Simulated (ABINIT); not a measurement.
The system is ZrO2.

```xyz
12
Lattice="5.2600 0.0000 0.0000 0.0000 5.0680 0.0000 0.0000 0.0000 5.0770" Properties=species:S:1:pos:R:3 pbc="T T T"
Zr    2.7878    3.7148    1.2692
Zr    2.4722    1.3532    3.8077
Zr    0.1578    1.3532    1.2692
Zr    5.1022    3.7148    3.8077
O     3.8345    2.3465    2.5385
O     1.4255    2.7215    0.0000
O     1.2045    2.7215    2.5385
O     4.0555    2.3465    0.0000
O     4.5289    4.7234    2.0003
O     0.7311    0.3446    4.5388
O     1.8989    0.3446    2.0003
O     3.3611    4.7234    4.5388
```

Measurements of this composition are mostly on another form, of space group No. 14.

Program: ABINIT 10.8.3 (patched build). Alike in all runs: task band structure; no spin polarisation; cell as given; k mesh 3 × 3 × 3; cutoff (eV) 626; smearing fermi-dirac 0.05 eV.

**Question.** Order these runs on this cell by their pressure, lowest first.
A. level PBEsol; potentials or basis JTH PAW PBE v2.0
B. level PBE; potentials or basis JTH PAW PBE v2.0
C. level LDA; potentials or basis JTH PAW LDA v2.0

**Answer.** C (-7.0 GPa), A (-1.4 GPa), B (5.5 GPa).

Caveats: the PAW data sets were made with another functional, which shifts forces and pressure a little (some runs).

Wall times with 12 atoms in the input: LDA band structure, 11 min; PBE band structure, 12 min; PBEsol band structure, 12 min. They ran on one thread of Arm Neoverse V1. Launch command: `abinit run.abi > log 2>&1`. This isn't a like-for-like benchmark. The hosts were shared, so the times are rough.
